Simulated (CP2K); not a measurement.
## CrN under changes of volume

One of the cells (10.646 Å³/atom); the others are scaled copies at fixed shape and fractional positions:

```
Cr N
1.0
     3.11107    0.00000    0.00000
     1.55553    2.69427    0.00000
     1.55553    0.89809    2.54018
Cr N
1 1
Direct
  0.75000 0.75000 0.75000
  0.00000 0.00000 0.00000
```

The cell comes from a database or a generator and needn't be the stable form of this composition.

- Program: CP2K 2026.2
- Functional: LDA
- Potentials or basis: GTH_POTENTIALS Cr GTH-PADE-q14, N GTH-PADE-q5; TZVP-MOLOPT-SR-GTH, TZVP-MOLOPT-PBE-GTH basis
- Density cutoff: 6803 eV
- k mesh: 10 × 10 × 10
- Occupations: fermi-dirac, width 0.05 eV
- Spin: collinear spin, ferromagnetic start
- Starting moments: [3.0, 0.0] μB

```csv
volume (Å³/atom),energy over the lowest point (meV/atom),pressure (GPa),moment (μB per cell)
10.007,0.00,-2.7,1.66
10.220,6.41,-6.8,1.78
10.433,17.48,-10.6,1.87
10.646,?,?,?
10.859,55.12,-17.9,1.96
11.072,80.88,-21.0,2.00
11.285,110.49,-23.7,2.04
```

**Question.** What does the run at 10.646 Å³/atom give?

**Answer.** Energy over the lowest point 33.79 meV/atom; pressure -14.4 GPa; moment 1.92 μB per cell.

Worked out: A Birch-Murnaghan fit of order 3 (a polynomial in V^(-2/3)) to the other rows has its minimum at 9.88 Å³/atom, just outside them, with B0 = V·E''(V) = 199 GPa (rough, since the energies scatter). It gives 34.04 meV/atom at 10.646 Å³/atom, against the run's 33.79, and -dE/dV = -14.1 GPa, against -14.4. A parabola through the other rows of the moment, of slope 0.28 μB per Å³/atom there, gives 1.92 μB, against the run's 1.92.

Energies are extrapolated to zero smearing.

Caveats: the basis of atomic orbitals isn't converged, which shifts pressures, moduli and gaps; a cell with one magnetic atom can't hold antiferromagnetic order, which such compounds often take.

Cost: 7 timed runs behind this (LDA single point; inputs of 2 atoms) took 3.8 to 5.3 min of wall time each (median 4.3 min), on one thread of AMD EPYC 7R43 (Zen 3). Launch command: `OMP_NUM_THREADS=1 cp2k.psmp -i crn_eos.inp -o crn_eos.out`. The hosts were shared, so the times are rough.
